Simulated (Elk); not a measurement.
Al: equation of state with PBE

Al:

```xyz
1
Lattice="0.0000 2.0248 2.0248 2.0248 0.0000 2.0248 2.0248 2.0248 0.0000" Properties=species:S:1:pos:R:3 pbc="T T T"
Al    0.0000    0.0000    0.0000
```

* Program: Elk 11.2.3 (patched build)
* Task: equation of state
* Functional: PBE
* Potentials or basis: APW+lo default
* k mesh: 11 × 11 × 11
* Occupations: fermi-dirac, width 0.05 eV
* Spin: no spin polarisation

The equilibrium volume is 16.57 Å³/atom (rough: see the caveat) and the bulk modulus is 80 GPa (rough).

Energy against volume, from the lowest point:
| volume (Å³/atom) | energy (meV/atom) |
| --- | --- |
| 15.607 | 15.57 |
| 15.939 | 6.39 |
| 16.271 | 1.53 |
| 16.603 | 0.00 |
| 16.935 | 2.01 |
| 17.267 | 6.91 |
| 17.599 | 14.53 |

All runs of the series together: 17 s on 2 threads of Arm Neoverse V1, on a shared host.

Caveat: the basis is too light for moduli; the basis is light, so values aren't converged.
